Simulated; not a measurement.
Theory: DFT PBE, scalar-relativistic, plane waves, PAW, and for the lanthanide a 4f-in-core norm-conserving potential. Cutoff 630 eV, Γ-centred meshes of about 0.25 Å⁻¹ or finer for metals and 0.3 Å⁻¹ for insulators (2π included), Gaussian smearing. No spin polarisation. Cell and atoms relax within the symmetry of the start, first on a coarse mesh.

One candidate of a structure search for DyAg was built on the sites of a database cell of LiPt (P-6m2), with a guessed size:

Space group P-6m2 (No. 187). a = 3.270 Å, b = 3.270 Å, c = 4.966 Å, α = 90.00°, β = 90.00°, γ = 120.00°
| atom | site | symmetry | x | y | z |
| --- | --- | --- | --- | --- | --- |
| Dy | 1b | -6m2 | 0.0000 | 0.0000 | 0.5000 |
| Ag | 1e | -6m2 | 0.6667 | 0.3333 | 0.0000 |

Q: Where does the relaxation end?

A: It goes from P-6m2 at 23.0 Å³/atom to P-6m2 at 26.3 Å³/atom, and is of the tungsten carbide type. Conventional cell: a = 3.852 Å, c = 4.097 Å. Dy is surrounded by 6 Ag at 3.02 Å, 6 Dy at 3.85 Å and 2 Dy at 4.10 Å; Ag is surrounded by 6 Dy at 3.02 Å.

```yaml
crystal:
  lattice:
    - [3.85205, 0.00000, 0.00000]
    - [-1.92602, 3.33597, 0.00000]
    - [0.00000, 0.00000, 4.09691]
  atoms:
    - { symbol: Dy, position: [0.00000, 0.00000, 0.50000] }
    - { symbol: Ag, position: [0.66667, 0.33333, 0.00000] }
```

Q: How far does this end lie above the lowest DyAg cell of the search, and what is that cell?

A: It lies 213 meV/atom above the lowest cell, into which a cell as deposited in COD also relaxes. That cell is of the caesium chloride type. Space group Pm-3m (No. 221), cubic, a = 3.627 Å. Around Dy lie 8 Ag at 3.14 Å and 6 Dy at 3.63 Å; Ag is surrounded by 8 Dy at 3.14 Å and 6 Ag at 3.63 Å. Counting all near atoms (those within 1.25 times the shortest distance at each site; a plus sign parts nearer from farther groups), the guess's end has Dy 6, Ag 6 and the lowest cell has Dy 8+6, Ag 8+6. The lowest cell has 23.9 Å³/atom and no gap on its mesh; the guess's end has none either.

The guess's end is held by its symmetry and can be a saddle point. Forms with larger cells weren't tried and may lie lower. Some types were kept out of the candidates beforehand, so the set may lack a known form.

The lanthanide is trivalent by construction, without f bands, f moments or other valences.

Timing: 5 of the runs behind this (PBE cell relaxation; inputs of 2 atoms) took 11 to 43 s of wall time each (median 11 s), on one thread of AMD EPYC 9R45 (Zen 5). Launch command: `dft run input.yaml --threads 1 --pin off --max-ram 2816MiB --backend cpu --events-out ev --progress --plain --runs-dir out`. The hosts were shared, and the program was a development build.
